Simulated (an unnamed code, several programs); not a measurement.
Energy against volume for LaNbO4 (started from an entry of an open crystallographic database), at fixed shape and fractional coordinates, computed by several methods (PBE and r2SCAN, where shown, with plane waves in the unnamed code); the cell shown is that of r2SCAN. With free coordinates or axes held, a curve is too stiff, and on another method's shape its minimum isn't the method's own volume. It is monoclinic, C2/c (No. 15); conventional cell a = 7.633 Å, b = 11.624 Å, c = 5.397 Å, β = 134.8°, 14.16 Å³ an atom. Around La lie 8 O at 2.51 Å; around Nb lie 4 O at 1.87 Å; around O lie 1 Nb at 1.87 Å and 2 La at 2.51 Å. Calculated for a static, non-magnetic cell. Energies count from each curve's lowest point; fits are third-order Birch-Murnaghan.

```
La Nb O
1.0
     3.81441   -5.81179   -0.12630
     3.81441    5.81179   -0.12630
    -3.67445    0.00000    3.95288
La Nb O
2 2 8
Direct
  0.62520 0.37480 0.25000
  0.37480 0.62520 0.75000
  0.12395 0.87605 0.25000
  0.87605 0.12395 0.75000
  0.05061 0.62946 0.33326
  0.37054 0.94939 0.16674
  0.94939 0.37054 0.66674
  0.62946 0.05061 0.83326
  0.79542 0.71801 0.84459
  0.28199 0.20458 0.65541
  0.20458 0.28199 0.15541
  0.71801 0.79542 0.34459
```

Q: r2SCAN, on the shape of its own relaxed cell, gives

| V (Å³/atom) | E (meV/atom) |
| --- | --- |
| 13.306 | 32.99 |
| 13.731 | 7.83 |
| 14.155 | 0.00 |
| 14.580 | 7.01 |
| 15.005 | 26.73 |

What equilibrium volume and bulk modulus follow?

A: V₀ = 14.16 Å³ an atom and B₀ = 186 GPa.

Q: PBE, on the shape of its own relaxed cell, gives
```tsv
V (Å³/atom)	E (meV/atom)
13.568	30.88
14.001	7.31
14.434	0.00
14.867	6.59
15.300	24.99
```
What equilibrium volume and bulk modulus follow?

A: V₀ = 14.43 Å³ an atom and B₀ = 171 GPa.

light PBE (260 eV and a coarse mesh), on the shape of the cell shown:

| V (Å³/atom) | E (meV/atom) |
| --- | --- |
| 13.023 | 67.97 |
| 13.589 | 29.56 |
| 14.155 | 2.76 |
| 14.722 | 0.00 |
| 15.288 | 30.83 |
| 15.854 | 82.94 |

The points scatter about the fit by more than 0.3 meV an atom, since at so low a cutoff the number of plane waves jumps with the volume, so no fit is quoted.

Wall time of the runs with 12 atoms in the input, where recorded: PBE single point (11 runs), 1.8 to 13 s each; r2SCAN single point (5 runs), 25 to 31 s each. They ran on 2 threads of Arm Neoverse V2. Launch command: `dft run input.yaml --threads 2 --pin off --max-ram 3686MiB --backend cpu --events-out ev --progress --plain --runs-dir out`. This isn't a like-for-like benchmark. The hosts were shared, so the times are rough. The unnamed code was a development build.
